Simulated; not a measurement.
**HfZn2: a fit and a missing row**

HfZn2, Fd-3m, a = 7.283 Å. The structure is a COD entry; whether it is the stable form wasn't checked. The program: r2SCAN, PAW, 500 eV, Γ-centred 8×8×8 mesh on 6 atoms, Gaussian smearing 0.10 eV; no spin polarisation. Symmetry fixes shape and atoms, so the cell is only scaled; pressure is positive in compression.

| V (Å³/atom) | P (GPa) |
| --- | --- |
| 15.131 | 8.60 |
| 15.614 | 3.95 |
| 16.097 | -0.02 |
| 16.580 | ? |
| 17.063 | -6.31 |

Question: Take V0 = 16.097 Å³/atom, count pressures from its P0 = -0.02 GPa, fit the third-order Birch–Murnaghan form to the other rows, and predict the missing pressure.

Answer: With the Eulerian strain f = ½[(V0/V)^(2/3) − 1] and y = (P − P0)/[3f(1 + 2f)^(5/2)], the form is the line y = B0 + 1.5 B0 (B0′ − 4) f. Rows (f, y): 0.02106, 123.1; 0.01026, 122.6; -0.01905, 121.3. Means f = 0.004090, y = 122.33; Σ(Δf)² = 0.0008615, ΣΔfΔy = 0.03857; the slope is their ratio. y = 122.2 + 44.77 f GPa, so B0 = 122.2 GPa and B0′ = 4 + 2 × (44.77)/(3 × 122.2) = 4.24. At V = 16.580, f = -0.00976, y = 121.76 and P = -3.41 GPa. The run gave -3.41 GPa, the same to the digits shown.

Spin–orbit coupling is left out, which can shift energies with elements as heavy as these.

Cost: 5 runs of about 2.1 core-minutes in all, on Intel Xeon Platinum 8488C (Sapphire Rapids) (shared hosts).